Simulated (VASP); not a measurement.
# Be₂C: convergence, self-consistent run

Be₂C, Fm-3m (no. 225), 3 atoms in the cell. PBE; PAW potentials C, Be (PBE set). VASP 6.6.1.

Wanted: energy within 0.2 meV/atom; levels at the zone centre within 0.003 eV.

What the run is for: comparing ways to start; Accuracy asked: tight.

Levels at the zone centre: counted from the valence top at that point.

POSCAR:
```
Be2C
1.0
    0.0000000000      2.1650000000      2.1650000000
    2.1650000000      0.0000000000      2.1650000000
    2.1650000000      2.1650000000      0.0000000000
C Be
1 2
Direct
    0.0000000000      0.0000000000      0.0000000000
    0.7500000000      0.7500000000      0.7500000000
    0.2500000000      0.2500000000      0.2500000000
```

## How the run starts (with a second run first, the time holds both)

| How the run starts (with a second run first, the time holds both) | Energy less reference (meV/atom) | Levels at the zone centre, largest deviation (eV) | Time (s) |
|---|---|---|---|
| from scratch: 12 SCF iterations | 0.00 | 0.0000 | 5.3 |
| density of a coarse mesh (ICHARG 1): 12 + 7 SCF iterations | 0.00 | 0.0000 | 6.1 |
| orbitals of a lower cutoff (ISTART 1): 12 + 6 SCF iterations | 0.00 | 0.0004 | 6.7 |
| orbitals of a loose run: 9 + 3 SCF iterations | 0.00 | 0.0000 | 4.5 |

Chosen: from scratch: 12 SCF iterations; no other choice that stays within half of the tolerance saves 30 % of the time.

The chosen settings are those of the reference run.

Values of the reference run: Levels at the zone centre: 0, 0, 4.127 eV from the valence top at Gamma.

## The input

INCAR:
```
  GGA = PE
  ISMEAR = 0
  SIGMA = 0.03
  LWAVE = False
  LCHARG = False
  ISIF = 2
  PREC = Accurate
  LASPH = True
  LREAL = False
  ALGO = Normal
  EDIFF = 1E-6
  NELM = 120
  GGA_COMPAT = False
  ENCUT = 520
  EFERMI = MIDGAP
```

KPOINTS:
```
k-points
0
Gamma
  9 9 9
```

Commands:
```
cat potpaw_PBE.64/C/POTCAR potpaw_PBE.64/Be/POTCAR > POTCAR
mpirun -np 1 vasp_std > vasp.out
```

The chosen input took VASP 6.6.1 5.3 s on 1 core (AMD EPYC 7R13 (Zen 3)), a shared host.

## An input that fails: restart asked without its files

VASP's message: ERROR: charge density could not be read from file CHGCAR for ICHARG>10.

Changes against the starting input:
```
- NELM = 120
+ NELM = 60
+ ICHARG = 11
```
